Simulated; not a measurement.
NiPt:

```
Pt Ni
1.0
     2.70994    0.00000    0.00000
     0.00000    2.70994    0.00000
     0.00000    0.00000    3.57832
Pt Ni
1 1
Cartesian
  0.0000 0.0000 0.0000
  1.3550 1.3550 1.7892
```

The cell comes from a database or a generator and needn't be the stable form of this composition.

Base run:

| Quantity | Value |
| --- | --- |
| Program | unnamed code |
| Functional | PBEsol |
| Potentials or basis | all-electron LAPW, scalar-relativistic |
| Cutoff | 291 eV (chosen from the basis error) |
| Basis error allowed | 0.001 eV/atom |
| k mesh | 10 × 10 × 8 |
| Occupations | fermi-dirac, width 0.05 eV |
| Spin | collinear spin, ferromagnetic start |
| Starting moments | [0.0, 1.0] μB |
| Hubbard terms | Ni d U = 2 eV, Pt d U = 2 eV |

Its results: band gap on the k mesh none (metal or under the smearing width); pressure -3.6 GPa; net moment 1.21 μB per cell; site moments Pt +0.37; Ni +0.88 μB.

Problem. The run is repeated on the same cell with these changes: hubbard terms from Ni d U = 2 eV, Pt d U = 2 eV to none. What comes out?

Solution. Band gap on the k mesh none (metal or under the smearing width); pressure -5.4 GPa; net moment 1.10 μB per cell; site moments Pt +0.37; Ni +0.76 μB.

Caveats: the magnetic state may not be the lowest (some runs); U is the effective U less J, on atomic orbitals that reach past the spheres (some runs); the U is typed as a test and isn't derived for this compound (some runs).

Of two timed runs behind this (inputs of 2 atoms), the shorter needed 56 s of wall time and the longer 86 s, on 2 threads of Arm Neoverse V2. Launch command: `dft run input.yaml --threads 2 --pin off --max-ram 6144MiB --backend cpu --events-out ev --progress --plain --runs-dir out`. The hosts were shared with other jobs. The program was a development build.
